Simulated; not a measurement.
## TaOs3 under changes of volume

One of the cells (15.289 Å³/atom); the others are scaled copies at fixed shape and fractional positions:

```
CELL_PARAMETERS angstrom
2.78765 0.00000 0.00000
-1.39382 2.41417 0.00000
0.00000 0.00000 9.08699
ATOMIC_POSITIONS crystal
Os 0.33333 0.66667 0.73521
Os 0.33333 0.66667 0.26479
Os 0.66667 0.33333 0.50000
Ta 0.66667 0.33333 0.00000
```

The cell comes from a database or a generator and needn't be the stable form of this composition.

| Property | Result |
| --- | --- |
| Program | unnamed code |
| Functional | PBE |
| Potentials or basis | built-in PAW |
| Cutoff | 420 eV (not typed: the program's choice for these potentials) |
| k mesh | 11 × 11 × 3 |
| Occupations | fermi-dirac, width 0.05 eV |
| Spin | no spin polarisation |

```tsv
volume (Å³/atom)	energy over the lowest point (meV/atom)	pressure (GPa)	largest force (eV/Å)
14.371	56.70	22.1	0.256
14.677	?	?	?
14.983	4.38	5.8	0.046
15.289	0.00	-1.1	0.173
15.594	8.13	-7.3	0.286
15.900	27.44	-12.8	0.388
16.206	56.73	-17.8	0.479
```

**Question.** What does the run at 14.677 Å³/atom give?

**Answer.** Energy over the lowest point 22.74 meV/atom; pressure 13.5 GPa; largest force 0.097 eV/Å.

Worked out: A Birch-Murnaghan fit of order 3 (a polynomial in V^(-2/3)) to the other rows has its minimum at 15.24 Å³/atom with B0 = V·E''(V) = 332 GPa and B' = 4.6 at fixed shape and positions, which overstates the stiffness. It gives 22.71 meV/atom at 14.677 Å³/atom, against the run's 22.74, and -dE/dV = 13.5 GPa, against 13.5.

Energies are extrapolated to zero smearing.

Timing: 7 timed runs behind this (PBE single point; inputs of 4 atoms) needed 2.1 to 2.9 s of wall time each (median 2.2 s), on 2 threads of AMD EPYC 7R43 (Zen 3). Launch command: `dft run input.yaml --threads 2 --pin off --max-ram 5120MiB --backend cpu --events-out ev --progress --plain --runs-dir out`. The hosts were shared, and the program was a development build.
